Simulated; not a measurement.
# SnP (I4mm): notebook

The runs below take SnP through projected density of states, band structure, with r2SCAN+rVV10, PBE, PBEsol.

Everything below comes from runs of the program. Logs are shortened: lines on timing, memory, paths and dates and some standing lists are left out, and cuts for length are marked.

## Step 1: The crystal as given

It takes space group I4mm (No. 107, tetragonal). Conventional cell: a = 3.841 Å, b = 3.841 Å, c = 6.070 Å, α = 90.00°, β = 90.00°, γ = 90.00°. Around Sn (site symmetry 4mm) lie 5 P at 2.61 to 2.75 Å. P (site symmetry 4mm) is surrounded by 5 Sn at 2.61 to 2.75 Å.

The cell comes from a database or a generator and needn't be the stable form of this composition.

## Step 2: Projected density of states, r2SCAN+rVV10, spin-orbit coupling, no magnetisation

File input.yaml:

```yaml
crystal:
  lattice:
    - [-1.9203422812, 1.9203422812, 3.0350411077]
    - [1.9203422812, -1.9203422812, 3.0350411077]
    - [1.9203422812, 1.9203422812, -3.0350411077]
  atoms:
    - { symbol: Sn, position: [0.0006089, 0.0006089, 0.0] }
    - { symbol: P, position: [0.5713921, 0.5713921, 0.0] }
hamiltonian:
  xc: r2scan
  pseudopotentials: { kind: paw_fr }
  dispersion: rvv10
magnetization:
  noncollinear: true
  spin_orbit: true
kpoints:
  mp_grid: { grid: [10, 10, 10] }
scf:
  occupations: { method: fermi_dirac, width: 0.1 }
  n_extra_bands: 6
output:
  forces: true
  stress: true
  eigenvalues: true
  dos: { projected: true, de: 0.05, nscf_kmesh: { grid: [15, 15, 15] } }
  write_density: true
  write_potential: true
  elf: true
  volumetric_format: npy
```

Potentials or basis: built-in PAW.

Started as:

```
dft run input.yaml --threads 1 --pin off --max-ram 2560MiB --backend cpu --events-out ev --progress --plain --runs-dir out
```

Standard output:

```text
Warning: RAYON_NUM_THREADS=1 ignored (pool sized by the plan → 1); use --threads N
scf.n_extra_bands = 6 over 19 filled bands (N_el = 19.0): the run solves 25 bands
Engine: dft, x86_64-unknown-linux-gnu
Pseudopotentials: kind: paw_fr
Pseudopotential: Sn, paw_fr, valence charge 14, recommended cutoff 500 eV (meta_gga), Sn.paw#standard-fr
Pseudopotential: P, paw_fr, valence charge 5, recommended cutoff 500 eV (meta_gga), P.paw#standard-fr
Functional definition: r2SCAN+rVV10
  parameter k0 = 0.174
  parameter k1 = 0.065
  parameter a1 = 4.9479
  exchange = r2scan_x(k0 = k0, k1 = k1, a1 = a1)
  correlation = r2scan_c + rvv10(11.95, 0.0093)
non-collinear run that drives no moment, with spin-orbit: no starting moment large enough to seed its density (crystal.atoms[].spin), no starting occupations that ask for one, no magnetisation constraint and no magnetic field, so the semilocal B_xc is pinned to zero
Crystal: 2 atoms, lattice volume = 44.769 Å³
Basis set: ecut = 500 eV, 1135 PW (Γ), exchange–correlation on 144×144×144 points (64 copies of the dense FFT grid, shifted against one another)
Bands: 25, of which v1, the nominal top of the filled ones, is band 19 counted from 1 (18 counted from 0)
Symmetry: 8 space group operations + 8 with time reversal
Magnetic group: BNS 107.228 (UNI 888), of the structure as read, at distance tolerance 3.6e-5 Å
k-points: 102 of 1000 (time reversal used)
Projection manifold: j_resolved (fully-relativistic pseudo-atomic orbitals)
Non-local potential: Sn, projectors of the file, l = 0: 2, l = 1: 4, l = 2: 4, l = 3: 4
Non-local potential: P, projectors of the file, l = 0: 2, l = 1: 4, l = 2: 4
PAW form: soft (Blöchl's): semilocal exchange-correlation on the pseudo side does not see the compensation charge
rVV10 density: all electrons in the spheres
PAW frozen core: Sn, regenerated for the run's functional (the file was generated under x = pbe(κ = 0.804, μ = 0.2195149727645171), c = pbe(β = 0.06672455060314922))
PAW frozen core: P, regenerated for the run's functional (the file was generated under x = pbe(κ = 0.804, μ = 0.2195149727645171), c = pbe(β = 0.06672455060314922))
PAW one-centre angular grid: Sn, 590 points (default); XC on 273 of its mesh's 2787 points in the sphere
PAW one-centre angular grid: P, 302 points (default); XC on 160 Gauss nodes
Initial density: superposition of atomic densities (chi_scale 0.1, normalization cell, long waves kept (reshape's long-wave potential 0.00 eV rms))
Initial wavefunctions: pseudopotential atomic-orbital guess
Functional: x = r2scan, c = r2scan + rvv10(b = 11.95, C = 0.0093); τ floored in thin density (d = 2e-4 eV/Å³)
iter 1 solved again at ethr=2.32e-3 eV; its pass at ethr=3.10e-3 eV (dr2=4.40e-1 eV) is discarded
SCF iter   1: F=—  HF=-6784.992545 eV  |F-HF|=—  |Δ(HF+E_count)|=         —  Δρ=2.81e-2  dr2=4.39e-1  dr2_τ=1.86e-3  dr2_m=0.00e0 (ungated)  ethr=2.32e-3  |M|=0.00e0 ∫|m|=0.00e0 μB  |m|>n=0.0e0 m-floor=0.0e0 τ_xc=0.0e0  β_m=0.30  ⟨swp⟩=1.1  Hψ=19575  notcnv=0
preconditioner: auto → Kerker (q_TF=auto, 2.365 Å⁻¹)  [metal: Δε(μ)=0.021 eV  Ē_g=17.695 eV  σ=0.100 eV  W_gap=0.05  n_scr=14 (ndim 8)  ℏωp=24.2 eV  f_vac=0.000  D(μ)=0.41/eV (n_scr^D=0)]
spin=Noncollinear: Kerker preconditioning applied to the charge; magnetization (m_x, m_y, m_z) channels mix plain (no charge-response kernel on spin).
SCF iter   2: F=—  HF=-6785.007334 eV  |F-HF|=—  |Δ(HF+E_count)|=   1.48e-2  Δρ=2.23e-2  dr2=2.61e-1  dr2_τ=2.30e-4  dr2_m=0.00e0 (ungated)  ethr=2.31e-3  |M|=0.00e0 ∫|m|=0.00e0 μB  |m|>n=0.0e0 m-floor=0.0e0 τ_xc=0.0e0  β_m=0.65  ⟨swp⟩=2.0  Hψ=3006  notcnv=0
SCF iter   3: F=—  HF=-6784.998840 eV  |F-HF|=—  |Δ(HF+E_count)|=   8.49e-3  Δρ=3.23e-3  dr2=4.22e-3  dr2_τ=2.12e-5  dr2_m=0.00e0 (ungated)  ethr=1.37e-3  |M|=0.00e0 ∫|m|=0.00e0 μB  |m|>n=0.0e0 m-floor=0.0e0 τ_xc=0.0e0  β_m=0.79  ⟨swp⟩=2.7  Hψ=4101  notcnv=0
SCF iter   4: F=—  HF=-6785.000337 eV  |F-HF|=—  |Δ(HF+E_count)|=   1.50e-3  Δρ=9.63e-4  dr2=5.43e-4  dr2_τ=1.92e-6  dr2_m=0.00e0 (ungated)  ethr=2.22e-5  |M|=0.00e0 ∫|m|=0.00e0 μB  |m|>n=0.0e0 m-floor=0.0e0 τ_xc=0.0e0  β_m=0.90  ⟨swp⟩=2.4  Hψ=3842  notcnv=0
SCF iter   5: F=—  HF=-6785.000462 eV  |F-HF|=—  |Δ(HF+E_count)|=   1.25e-4  Δρ=2.56e-4  dr2=3.83e-5  dr2_τ=1.51e-7  dr2_m=0.00e0 (ungated)  ethr=2.86e-6  |M|=0.00e0 ∫|m|=0.00e0 μB  |m|>n=0.0e0 m-floor=0.0e0 τ_xc=0.0e0  β_m=0.95  ⟨swp⟩=2.3  Hψ=3433  notcnv=0
SCF iter   6: F=—  HF=-6785.000466 eV  |F-HF|=—  |Δ(HF+E_count)|=   3.95e-6  Δρ=5.70e-5  dr2=1.92e-6  dr2_τ=2.56e-8  dr2_m=0.00e0 (ungated)  ethr=2.02e-7  |M|=0.00e0 ∫|m|=0.00e0 μB  |m|>n=0.0e0 m-floor=0.0e0 τ_xc=0.0e0  β_m=0.95  ⟨swp⟩=3.0  Hψ=4991  notcnv=0
SCF iter   7: F=—  HF=-6785.000466 eV  |F-HF|=—  |Δ(HF+E_count)|=   1.76e-7  Δρ=1.53e-5  dr2=1.15e-7  dr2_τ=1.49e-9  dr2_m=0.00e0 (ungated)  ethr=1.01e-8  |M|=0.00e0 ∫|m|=0.00e0 μB  |m|>n=0.0e0 m-floor=0.0e0 τ_xc=0.0e0  β_m=0.97  ⟨swp⟩=2.0  Hψ=4564  notcnv=0
SCF iter   8: F=-6785.000466 eV  HF=-6785.000466 eV  |F-HF|=4.15e-9  |Δ(HF+E_count)|=   4.28e-8  Δρ=4.55e-6  dr2=8.63e-9  dr2_τ=2.19e-10  dr2_m=0.00e0 (ungated)  ethr=5.26e-10  |M|=0.00e0 ∫|m|=0.00e0 μB  |m|>n=0.0e0 m-floor=0.0e0 τ_xc=0.0e0  ⟨swp⟩=13.0  Hψ=19116  notcnv=0
SCF 1 converged in 8 iterations: F = -6785.000466 eV  dr2 = 8.63e-9
NSCF: frozen V_eff on 288 k-points
SCF converged after 8 iterations
Magnetization: |M| = 0.0000 μB,  M = (+0.0000, +0.0000, +0.0000) μB
Absolute magnetization: 0.0000 μB (∫|m|)
  site 0: m = (+0.0000, +0.0000, +0.0000) μB, |m| = 0.0000 μB  (R = 1.07 Å)
  site 1: m = (+0.0000, +0.0000, +0.0000) μB, |m| = 0.0000 μB  (R = 1.07 Å)
Free energy (F): -6785.000466 eV
Harris-Foulkes:  -6785.000466 eV  (|F-HF|=4.15e-9)
Internal energy: -6784.986136 eV  (E = F + TS)
E sigma→0 (E₀):  -6784.993301 eV
Entropy (-TS):   -0.014330 eV (-7.165 meV/atom)
Fermi energy:    9.789456 eV
--- Per-component energies (eV) ---
  E_band       = -90.246841
  E_kinetic    = 255.887265
  E_local      = -996.465981  (includes V_loc(G=0)·N_el)
  E_nonlocal   = 0.934529
  E_hartree    = 590.923330
  E_xc         = -430.541518
  E_vxc        = -168.625976  (∫ρ·V_xc dr)
  E_paw        = -4725.589973  (= ΣΔE_a)
  E_vpaw       = -373.194646  (= ΣTr[D̂ρ^β])
  E_aug_tail   = 0.000000  (compensation charges beyond the density's cutoff)
  E_vtau       = 9.371348  (kinetic-family band-sum trace: ∫τ·v_τ [+ j·A + Jᵃ·Aᵃ] dr)
  E_ewald      = -1480.789009
  E_core_change = 0.655221  (= ΣΔE_core)
  E_smearing   = -0.014330  (= −TS)
  E_closure    = 0.000000  (closes the sum)
  Σ components = -6785.000466   (vs F -6785.000466, Δ=0.00e0)
--- Forces (eV/Å), atoms counted from 1 ---
  atom   1  Sn    -0.00000000     0.00000000     0.01932774
  atom   2  P      0.00000000    -0.00000000    -0.01934177
  max |Σ_I F_I| component: 1.40e-5 eV/Å
--- Stress (GPa, compression-positive) ---
       -0.997313      -0.000000       0.000000
       -0.000000      -0.997313      -0.000000
        0.000000      -0.000000      -0.950197
  P = ⅓ Tr σ = -0.9816 GPa (-9.816 kbar)
--- Band table (eV; the first three rows and the last of 102) ---
  k-point 0: bands = ["-13.2435", "-13.2435", "-13.2423", "-13.2423", "-12.2137", "-12.2137", "-12.2116", "-12.2116", "-12.1950", "-12.1950", "-4.0105", "-4.0105", "7.9159", "7.9159", "7.9323", "7.9323", "8.0951", "8.0951", "8.5293", "8.5293", "13.6353", "13.6353", "14.5596", "14.5596", "14.7568"]
  k-point 1: bands = ["-13.2439", "-13.2423", "-13.2418", "-13.2400", "-12.2146", "-12.2110", "-12.2104", "-12.2094", "-12.1962", "-12.1933", "-3.8229", "-3.8209", "6.1792", "6.1967", "7.6592", "7.6685", "8.1869", "8.2213", "10.0644", "10.0842", "13.2719", "13.6434", "13.8815", "14.1289", "14.2747"]
  k-point 2: bands = ["-13.2438", "-13.2403", "-13.2397", "-13.2366", "-12.2170", "-12.2110", "-12.2074", "-12.2071", "-12.1919", "-12.1877", "-3.2645", "-3.2604", "4.8200", "4.8284", "6.8987", "6.9144", "7.4172", "7.4900", "10.6667", "10.6936", "12.9732", "13.0832", "13.2491", "13.2527", "14.1312"]
  k-point 101: bands = ["-13.2404", "-13.2404", "-13.2380", "-13.2380", "-12.2239", "-12.2239", "-12.2126", "-12.2126", "-12.1655", "-12.1655", "-1.6022", "-1.6022", "2.3345", "2.3345", "6.2273", "6.2273", "6.3885", "6.3885", "6.4168", "6.4168", "12.8235", "12.8235", "17.7927", "17.7927", "18.1975"]
```

Run time: 90 s. Hardware: 1 thread of INTEL XEON PLATINUM 8581C at 2.30GHz (Emerald Rapids), shared host; peak memory 0.93 GiB.

What came out:

* Free energy: -6785.0005 eV
* Pressure: -1.0 GPa
* Largest force: 0.019 eV/Å
* Band gap on the k mesh: none (metal or under the smearing width)
* Density of states at the Fermi level: 0.51 states/eV per cell

Forces in eV/Å, atoms in the order of the input:
```
Sn   0.000  0.000  0.019
P    0.000  0.000 -0.019
```

States per cell in windows of 1 eV (zero at the Fermi level; states under -8 eV left out):
```tsv
from (eV)	total	P 3p j=1.5	Sn 5p j=1.5	P 3p j=0.5	Sn 5p j=0.5	Sn 5s j=0.5	P 3s j=0.5
-8.0	0.88	0.20	0.04	0.10	0.02	0.42	0.09
-7.0	0.46	0.10	0.03	0.05	0.01	0.18	0.09
-6.0	0.52	0.16	0.09	0.07	0.06	0.08	0.05
-5.0	0.84	0.29	0.18	0.15	0.11	0.06	0.04
-4.0	1.15	0.45	0.23	0.24	0.13	0.05	0.04
-3.0	1.26	0.54	0.21	0.29	0.12	0.05	0.03
-2.0	0.96	0.43	0.14	0.20	0.07	0.07	0.03
-1.0	0.51	0.13	0.11	0.07	0.06	0.11	0.02
0.0	0.69	0.17	0.12	0.09	0.08	0.15	0.05
1.0	0.54	0.11	0.13	0.05	0.09	0.08	0.05
2.0	1.16	0.14	0.40	0.07	0.23	0.04	0.11
3.0	1.34	0.21	0.41	0.10	0.21	0.06	0.08
4.0	1.14	0.19	0.31	0.08	0.17	0.04	0.04
5.0	0.72	0.14	0.18	0.05	0.11	0.02	0.02
6.0	0.33	0.07	0.07	0.02	0.06	0.01	0.01
7.0	0.10	0.02	0.02	0.01	0.02	0.00	0.00
```

Caveat: pairwise dispersion overbinds metals, which lowers pressure and volume; the PAW data sets come from PBE, with cores solved anew for the run's functional, which leaves a small shift of forces and pressure.

## Step 3: Projected density of states, r2SCAN+rVV10, spin-orbit coupling, no magnetisation

File input.yaml:

```yaml
crystal:
  lattice: { a: 3.84068456, b: 3.84068456, c: 6.07008222, alpha: 90.0, beta: 90.0, gamma: 90.0 }
  space_group: 107
  reduce_to_primitive: true
  atoms:
    - { symbol: Sn, wyckoff: "2a", position: [0.0, 0.0, 0.0006089] }
    - { symbol: P, wyckoff: "2a", position: [0.5, 0.5, 0.0713921] }
hamiltonian:
  xc: r2scan
  pseudopotentials: { kind: paw_fr }
  dispersion: rvv10
magnetization:
  noncollinear: true
  spin_orbit: true
kpoints:
  mp_grid: { grid: [10, 10, 10] }
scf:
  occupations: { method: fermi_dirac, width: 0.1 }
  n_extra_bands: 6
output:
  forces: true
  stress: true
  eigenvalues: true
  dos: { projected: true, de: 0.05, nscf_kmesh: { grid: [15, 15, 15] } }
  write_density: true
  write_potential: true
  elf: true
  volumetric_format: npy
```

Potentials or basis: built-in PAW.

Started as:

```
dft run input.yaml --threads 1 --pin off --max-ram 2560MiB --backend cpu --events-out ev --progress --plain --runs-dir out
```

Standard output:

```text
Warning: RAYON_NUM_THREADS=1 ignored (pool sized by the plan → 1); use --threads N
crystal.space_group: 107 is read as I4mm: the typed cell holds Sn2P2 (Sn 2a, P 2a). Least distances (Å): Sn–Sn 3.841, Sn–P 2.605, P–P 3.841
crystal.space_group generates its sites in this order, which a site index counts, at these fractional coordinates of the primitive cell where crystal.reduce_to_primitive is true, and else of the cell that is read (crystal.supercell repeats the list replica by replica, and crystal.defects acts on that): 0: Sn [0.000609, 0.000609, 0.000000]; 1: P [0.571392, 0.571392, 0.000000];
scf.n_extra_bands = 6 over 19 filled bands (N_el = 19.0): the run solves 25 bands
[... 10 set-up lines as earlier in the session ...]
non-collinear run that drives no moment, with spin-orbit: no starting moment large enough to seed its density (crystal.atoms[].spin), no starting occupations that ask for one, no magnetisation constraint and no magnetic field, so the semilocal B_xc is pinned to zero
Crystal: 2 atoms, lattice volume = 44.769 Å³
Basis set: ecut = 500 eV, 1135 PW (Γ), exchange–correlation on 144×144×144 points (64 copies of the dense FFT grid, shifted against one another)
Bands: 25, of which v1, the nominal top of the filled ones, is band 19 counted from 1 (18 counted from 0)
[... 1 set-up line as earlier in the session ...]
Magnetic group: BNS 107.228 (UNI 888), of the structure as read, at distance tolerance 3.6e-5 Å
k-points: 102 of 1000 (time reversal used)
Projection manifold: j_resolved (fully-relativistic pseudo-atomic orbitals)
[... 3 set-up lines as earlier in the session ...]
rVV10 density: all electrons in the spheres
[... 5 set-up lines as earlier in the session ...]
[... 13 lines left out ...]
SCF 1 converged in 8 iterations: F = -6785.000466 eV  dr2 = 8.62e-9
NSCF: frozen V_eff on 288 k-points
SCF converged after 8 iterations
Magnetization: |M| = 0.0000 μB,  M = (+0.0000, +0.0000, +0.0000) μB
Absolute magnetization: 0.0000 μB (∫|m|)
  site 0: m = (+0.0000, +0.0000, +0.0000) μB, |m| = 0.0000 μB  (R = 1.07 Å)
  site 1: m = (+0.0000, +0.0000, +0.0000) μB, |m| = 0.0000 μB  (R = 1.07 Å)
Free energy (F): -6785.000466 eV
Harris-Foulkes:  -6785.000466 eV  (|F-HF|=4.14e-9)
Internal energy: -6784.986136 eV  (E = F + TS)
E sigma→0 (E₀):  -6784.993301 eV
Entropy (-TS):   -0.014330 eV (-7.165 meV/atom)
Fermi energy:    9.789456 eV
--- Per-component energies (eV) ---
  E_band       = -90.246841
  E_kinetic    = 255.887265
  E_local      = -996.465981  (includes V_loc(G=0)·N_el)
  E_nonlocal   = 0.934529
  E_hartree    = 590.923331
  E_xc         = -430.541518
  E_vxc        = -168.625976  (∫ρ·V_xc dr)
  E_paw        = -4725.589973  (= ΣΔE_a)
  E_vpaw       = -373.194646  (= ΣTr[D̂ρ^β])
  E_aug_tail   = 0.000000  (compensation charges beyond the density's cutoff)
  E_vtau       = 9.371348  (kinetic-family band-sum trace: ∫τ·v_τ [+ j·A + Jᵃ·Aᵃ] dr)
  E_ewald      = -1480.789009
  E_core_change = 0.655221  (= ΣΔE_core)
  E_smearing   = -0.014330  (= −TS)
  E_closure    = 0.000000  (closes the sum)
  Σ components = -6785.000466   (vs F -6785.000466, Δ=0.00e0)
--- Forces (eV/Å), atoms counted from 1 ---
  atom   1  Sn    -0.00000000     0.00000000     0.01932775
  atom   2  P      0.00000000    -0.00000000    -0.01934179
  max |Σ_I F_I| component: 1.40e-5 eV/Å
--- Stress (GPa, compression-positive) ---
       -0.997313       0.000000       0.000000
        0.000000      -0.997313       0.000000
        0.000000       0.000000      -0.950198
  P = ⅓ Tr σ = -0.9816 GPa (-9.816 kbar)
--- Band table (eV; the first three rows and the last of 102) ---
  k-point 0: bands = ["-13.2435", "-13.2435", "-13.2423", "-13.2423", "-12.2137", "-12.2137", "-12.2116", "-12.2116", "-12.1950", "-12.1950", "-4.0105", "-4.0105", "7.9159", "7.9159", "7.9323", "7.9323", "8.0951", "8.0951", "8.5293", "8.5293", "13.6353", "13.6353", "14.5596", "14.5596", "14.7568"]
  k-point 1: bands = ["-13.2439", "-13.2423", "-13.2418", "-13.2400", "-12.2146", "-12.2110", "-12.2104", "-12.2094", "-12.1962", "-12.1933", "-3.8229", "-3.8209", "6.1792", "6.1967", "7.6592", "7.6685", "8.1869", "8.2213", "10.0644", "10.0842", "13.2719", "13.6434", "13.8815", "14.1289", "14.2747"]
  k-point 2: bands = ["-13.2438", "-13.2403", "-13.2397", "-13.2366", "-12.2170", "-12.2110", "-12.2074", "-12.2071", "-12.1919", "-12.1877", "-3.2645", "-3.2604", "4.8200", "4.8284", "6.8987", "6.9144", "7.4172", "7.4900", "10.6667", "10.6936", "12.9732", "13.0832", "13.2491", "13.2527", "14.1312"]
  k-point 101: bands = ["-13.2404", "-13.2404", "-13.2380", "-13.2380", "-12.2239", "-12.2239", "-12.2126", "-12.2126", "-12.1655", "-12.1655", "-1.6022", "-1.6022", "2.3345", "2.3345", "6.2273", "6.2273", "6.3885", "6.3885", "6.4168", "6.4168", "12.8235", "12.8235", "17.7927", "17.7927", "18.1975"]
```

It took 92 s on 1 thread of INTEL XEON PLATINUM 8581C at 2.30GHz (Emerald Rapids), shared host; peak memory 0.94 GiB.

Results:

| Property | Result |
| --- | --- |
| Free energy | -6785.0005 eV |
| Pressure | -1.0 GPa |
| Largest force | 0.019 eV/Å |
| Band gap on the k mesh | none (metal or under the smearing width) |
| Density of states at the Fermi level | 0.51 states/eV per cell |

Forces on the atoms (eV/Å):
```
Sn   0.000  0.000  0.019
P    0.000  0.000 -0.019
```

Levels at points of the mesh, in eV from the Fermi level:
```csv
k point,band 17,band 18,band 19,band 20,band 21,band 22,band 23,band 24
"(0.00, 0.00, 0.00)",-1.69,-1.69,-1.26,-1.26,3.85,3.85,4.77,4.77
"(0.00, 0.00, -0.50)",-4.33,-4.33,-3.12,-3.12,1.96,1.96,6.52,6.52
"(0.00, -0.50, 0.00)",-1.00,-1.00,0.79,0.79,1.78,1.78,2.28,2.28
"(-0.50, -0.50, -0.50)",-3.40,-3.40,-3.37,-3.37,3.03,3.03,8.00,8.00
```

States per cell in windows of 1 eV (zero at the Fermi level; states under -8 eV left out):
```csv
from (eV),total,P 3p j=1.5,Sn 5p j=1.5,P 3p j=0.5,Sn 5p j=0.5,Sn 5s j=0.5,P 3s j=0.5
-8.0,0.88,0.20,0.04,0.10,0.02,0.42,0.09
-7.0,0.46,0.10,0.03,0.05,0.01,0.18,0.09
-6.0,0.52,0.16,0.09,0.07,0.06,0.08,0.05
-5.0,0.84,0.29,0.18,0.15,0.11,0.06,0.04
-4.0,1.15,0.45,0.23,0.24,0.13,0.05,0.04
-3.0,1.26,0.54,0.21,0.29,0.12,0.05,0.03
-2.0,0.96,0.43,0.14,0.20,0.07,0.07,0.03
-1.0,0.51,0.13,0.11,0.07,0.06,0.11,0.02
0.0,0.69,0.17,0.12,0.09,0.08,0.15,0.05
1.0,0.54,0.11,0.13,0.05,0.09,0.08,0.05
2.0,1.16,0.14,0.40,0.07,0.23,0.04,0.11
3.0,1.34,0.21,0.41,0.10,0.21,0.06,0.08
4.0,1.14,0.19,0.31,0.08,0.17,0.04,0.04
5.0,0.72,0.14,0.18,0.05,0.11,0.02,0.02
6.0,0.33,0.07,0.07,0.02,0.06,0.01,0.01
7.0,0.10,0.02,0.02,0.01,0.02,0.00,0.00
```

Caveat: pairwise dispersion overbinds metals, which lowers pressure and volume; the PAW data sets come from PBE, with cores solved anew for the run's functional, which leaves a small shift of forces and pressure.

(Part 1 of 2 ends here.)
